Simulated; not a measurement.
All numbers below come from DFT PBE, scalar-relativistic, plane waves, PAW.

Settings: cutoff 420 eV, Γ-centred mesh 6×6×6 on the computed 12-atom cell, Gaussian smearing of 0.02 eV; no spin polarisation.

Structure with the computed forces (eV/Å) in the last three columns:

```xyz
12
Lattice="-3.3285 3.3907 3.0127 3.3522 -3.3907 3.0389 3.3285 3.3907 -3.0127" Properties=species:S:1:pos:R:3:forces:R:3 pbc="T T T" pressure_GPa=-0.59
Zr   -0.0033    3.4527    1.4989    0.8300   -0.9540    0.3650
Zr    0.0093    0.0620    0.0140   -0.8300   -0.9540   -0.3650
Si    3.3047   -0.0123    1.5444    0.8620    0.2580    0.9420
Si    0.0534   -0.0123    3.0073   -0.8620    0.2580   -0.9420
O     3.3068    2.0665   -1.0515    0.4840    2.2740    0.1050
O     4.4709    0.0225    0.4624    3.5690   -0.1200   -1.5370
O    -0.0619    1.3036    1.9920    1.0140   -1.7420   -0.5240
O     2.2341   -0.0516    0.3391   -3.5550    0.2840    0.6360
O     3.4200    1.3036    2.5597   -1.0140   -1.7420    0.5240
O     1.1240   -0.0516    4.2127    3.5550    0.2840   -0.6360
O     3.3798   -1.3242    2.5906   -0.4840    2.2740   -0.1050
O     2.2157    3.4132    1.0766   -3.5690   -0.1200    1.5370
```

Stress tensor (GPa, compression positive):

```
 7.10  0.00 -2.02
 0.00 -8.25  0.00
-2.02  0.00 -0.63
```

Cost: 1 run of about 1.1 core-minutes, on Arm Neoverse V1 (shared hosts).